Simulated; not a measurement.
The geometry is COD entry 1541860, unchecked; take it as a test cell.

Input and log of a run on LiGaO₂: DFT, PBE, all-electron LAPW, scalar-relativistic.

Command: `dft run input.yaml --threads 1 --pin off --max-ram 3072MiB --backend cpu --events-out ev --progress --plain --runs-dir out` The run took 92 s on 1 thread of Arm Neoverse V1, with other jobs on the host, peak memory 0.79 GiB.

```yaml
crystal:
  lattice:
    - [1.4556500524, 0.8404199496, 4.822]
    - [-1.4556500524, 0.8404199496, 4.822]
    - [0.0, -1.6808398992, 4.822]
  atoms:
    - { symbol: Li, position: [0.0, 0.0, 0.0] }
    - { symbol: Ga, position: [0.5, 0.5, 0.5] }
    - { symbol: O, position: [0.2417, 0.2417, 0.2417] }
    - { symbol: O, position: [0.7583, 0.7583, 0.7583] }
kpoints:
  mp_grid: { grid: [10, 10, 10] }
  band_path:
    path:
      - [0.0, 0.0, 0.0]
      - [0.5, 0.5, 0.5]
      - [0.8130823072, 0.1869176928, 0.5]
      - [0.5, -0.1869176928, 0.1869176928]
      - [0.5, 0.0, 0.0]
      - [0.0, 0.0, 0.0]
      - [0.3434588464, -0.3434588464, 0.0]
      - [0.6565411536, 0.0, 0.3434588464]
      - [0.5, 0.0, 0.5]
    npoints: 14
scf:
  occupations: { method: fermi_dirac, width: 0.03 }
hamiltonian:
  xc: pbe
  pseudopotentials: { kind: all_electron, lapw: { basis_error: 0.001 } }
output:
  forces: true
  stress: true
  eigenvalues: true
  fatbands: true
  populations: true
  dos: { projected: true, de: 0.2, e_range: [-14, 8] }
```

The log:

```
Li: projections on atomic orbitals take those of the free atom 1s2 2s1, of charge +0.00 (hamiltonian.pseudopotentials.projection_atoms)
Ga: projections on atomic orbitals take those of the free atom 1s2 2s2 2p6 3s2 3p6 3d10 4s2 4p1, of charge +0.00 (hamiltonian.pseudopotentials.projection_atoms)
O: projections on atomic orbitals take those of the free atom 1s2 2s2 2p4, of charge +0.00 (hamiltonian.pseudopotentials.projection_atoms)
LAPW: plane waves up to 10.447 Å⁻¹, error target 1.0e-3 eV per atom; small_component_spin mean_spin; Li in spheres of 1.101 Å, 3 of its electrons in bands, Dirac shells []; O in spheres of 0.900 Å, 8 of its electrons in bands, Dirac shells []; Ga in spheres of 1.101 Å, 21 of its electrons in bands, Dirac shells []
Engine: dft
Pseudopotentials: kind: all_electron
Pseudopotential: Li, LAPW, valence charge 3, Koelling and Harmon's equation, gaussian nucleus
Pseudopotential: Ga, LAPW, valence charge 21, Koelling and Harmon's equation, gaussian nucleus
Pseudopotential: O, LAPW, valence charge 8, Koelling and Harmon's equation, gaussian nucleus
Functional definition: PBE
  parameter kappa = 0.804
  parameter beta = 0.06672455060314922
  exchange = pbe_x(kappa = kappa, mu = beta*pi^2/3)
  correlation = pbe_c(beta = beta)
Crystal: 4 atoms, lattice volume = 35.394 Å³
Basis set: ecut = 415.85270004857307 eV, 677 PW (Γ), FFT grids on a1−a3, a2−a3, a3, exchange–correlation at level 2
Bands: 24, of which v1, the nominal top of the filled ones, is band 20 counted from 1 (19 counted from 0)
Symmetry: 12 space group operations
Space group: R-3m (ITA 166), of the structure as read, at distance tolerance 3.3e-5 Å
k-points: 116 of 1000
Non-local potential: Li, projectors of the file, none
Non-local potential: Ga, projectors of the file, none
Non-local potential: O, projectors of the file, none
Initial density: superposition of atomic densities (chi_scale 0.1, normalization cell, long waves kept (reshape's long-wave potential 0.21 eV rms))
Initial wavefunctions: plane waves of lowest kinetic energy (no species holds an atomic orbital)
Functional: x = pbe(κ = 0.804, μ = 0.2195149727645171), c = pbe(β = 0.06672455060314922)
iter 1 solved again at ethr=1.50e-2 eV; its pass at ethr=1.00e-1 eV (dr2=5.98e0 eV) is discarded
SCF iter   1: F=—  HF=-57206.982695 eV  |F-HF|=—  |Δ(HF+E_count)|=         —  Δρ=1.21e-1  dr2=5.98e0  ethr=1.50e-2  ⟨swp⟩=2.0  Hψ=18454  notcnv=0
preconditioner: auto → none  [insulator: Δε(μ)=5.628 eV  Ē_g=17.905 eV  σ=0.030 eV  W_gap=1.00  n_scr=16 (ndim 8)  ℏωp=31.8 eV  f_vac=0.000  D(μ)=0.00/eV (n_scr^D=0)  ε∞_Penn≈4.2]
iter 2 solved again at ethr=1.15e-3 eV; its pass at ethr=1.49e-2 eV (dr2=4.60e-1 eV) is discarded
SCF iter   2: F=—  HF=-57204.797141 eV  |F-HF|=—  |Δ(HF+E_count)|=    2.19e0  Δρ=3.85e-2  dr2=4.60e-1  ethr=1.15e-3  ⟨swp⟩=2.0  Hψ=15147  notcnv=0
SCF iter   3: F=—  HF=-57204.123367 eV  |F-HF|=—  |Δ(HF+E_count)|=   6.74e-1  Δρ=1.54e-2  dr2=8.28e-2  ethr=1.15e-3  ⟨swp⟩=3.0  Hψ=9453  notcnv=0
SCF iter   4: F=—  HF=-57204.124052 eV  |F-HF|=—  |Δ(HF+E_count)|=         —  Δρ=2.86e-3  dr2=3.46e-3  ethr=2.07e-4  ⟨swp⟩=3.0  Hψ=8655  notcnv=0
the basis was enlarged: its passes take 409.8 KiB over the memory plan, 1 of 1 planned eigensolver slots
SCF iter   5: F=—  HF=-57204.118519 eV  |F-HF|=—  |Δ(HF+E_count)|=   5.53e-3  Δρ=6.79e-4  dr2=1.72e-4  ethr=8.64e-6  ⟨swp⟩=2.3  Hψ=8474  notcnv=0
SCF iter   6: F=—  HF=-57204.118506 eV  |F-HF|=—  |Δ(HF+E_count)|=   1.32e-5  Δρ=3.10e-4  dr2=3.58e-5  ethr=4.30e-7  ⟨swp⟩=3.0  Hψ=8569  notcnv=0
SCF iter   7: F=—  HF=-57204.118521 eV  |F-HF|=—  |Δ(HF+E_count)|=   1.51e-5  Δρ=4.62e-5  dr2=1.87e-6  ethr=8.95e-8  ⟨swp⟩=3.0  Hψ=8417  notcnv=0
SCF iter   8: F=-57204.118521 eV  HF=-57204.118521 eV  |F-HF|=4.11e-8  |Δ(HF+E_count)|=   1.03e-7  Δρ=1.19e-5  dr2=6.25e-8  ethr=4.68e-9  ⟨swp⟩=3.0  Hψ=8656  notcnv=0
SCF 1 converged in 8 iterations: F = -57204.118521 eV  dr2 = 6.25e-8
NSCF: frozen V_eff on 113 k-points
SCF converged after 8 iterations
Free energy (F): -57204.118521 eV
Harris-Foulkes:  -57204.118521 eV  (|F-HF|=4.11e-8)
Internal energy: -57204.118521 eV  (E = F + TS)
E sigma→0 (E₀):  -57204.118521 eV
Fermi energy:    10.619782 eV
--- Per-component energies (eV) ---
  E_band       = -2809.672856
  E_kinetic    = 58238.854529
  E_xc         = -2581.295314
  E_electrostatic = -112861.677736  (all electrons and nuclei)
  E_smearing   = -0.000000  (= −TS)
  E_closure    = 0.000000  (closes the sum)
  E_atoms      = -57181.536195  (free atoms, spherical and without spin; not in F)
  Σ components = -57204.118521   (vs F -57204.118521, Δ=0.00e0)
  Basis errors (estimates in eV, not in F): energy 3.1e-4 per atom: plane waves 2.7e-4 (1.5e-4 summed), levels above the bands 1.0e-150, relativity 2.8e-8, radial functions 4.0e-5, core shells 1.9e-10; eigenvalues (radial functions only) 1.2e-5; not estimated: angular momenta, meshes, grids; target (lapw.basis_error) 1.0e-3; muffin-tin radii Li 1.101 Å, O 0.900 Å, Ga 1.101 Å
--- Forces (eV/Å), atoms counted from 1 ---
  atom   1  Li     0.00000000    -0.00000000    -0.00000000
  atom   2  Ga    -0.00000000     0.00000000     0.00000000
  atom   3  O      0.00000000     0.00000000     0.28975252
  atom   4  O      0.00000000    -0.00000000    -0.28975252
  max |Σ_I F_I| component: 6.78e-32 eV/Å
--- Stress (GPa, compression-positive) ---
        6.558344       0.000000       0.000000
        0.000000       6.558344       0.000000
        0.000000       0.000000       5.028804
  P = ⅓ Tr σ = 6.0485 GPa (60.485 kbar)
--- Band table (eV; the first three rows and the last of 116) ---
  k-point 0: bands = ["-495.1335", "-495.1335", "-132.5599", "-83.3183", "-83.3097", "-83.3097", "-34.2825", "-9.8284", "-7.9449", "-3.9970", "-3.9970", "-3.9411", "-3.7049", "-3.7049", "3.7218", "8.1248", "8.1248", "8.2823", "8.3361", "8.3361", "12.6242", "15.5433", "21.3929", "22.1298"]
  k-point 1: bands = ["-495.1335", "-495.1335", "-132.5598", "-83.3183", "-83.3101", "-83.3098", "-34.2801", "-9.7081", "-7.9525", "-3.9702", "-3.9498", "-3.9158", "-3.7095", "-3.6892", "3.7701", "7.4042", "7.8931", "7.9030", "8.3204", "8.3657", "13.2025", "16.1321", "20.9953", "21.7551"]
  k-point 2: bands = ["-495.1335", "-495.1335", "-132.5598", "-83.3182", "-83.3112", "-83.3101", "-34.2738", "-9.3724", "-7.9744", "-3.9144", "-3.9091", "-3.8344", "-3.7107", "-3.5659", "3.8674", "6.0465", "6.9881", "7.4700", "8.2373", "8.3132", "14.3560", "17.3246", "19.9459", "21.2748"]
  k-point 115: bands = ["-495.1335", "-495.1335", "-132.5599", "-83.3183", "-83.3097", "-83.3097", "-34.2824", "-9.7142", "-8.1465", "-3.9964", "-3.9964", "-3.9149", "-3.7047", "-3.7047", "4.6396", "6.7598", "8.0472", "8.0472", "8.3984", "8.3984", "13.7253", "15.9081", "21.1649", "22.9061"]
--- Löwdin populations: 4 sites ---
  site symbol       q [e]
     0     Li      2.2191
     1     Ga     30.0668
     2      O      8.7999
     3      O      8.7999
  spilling = 0.002285 (of n_electrons = 50.000000)
```
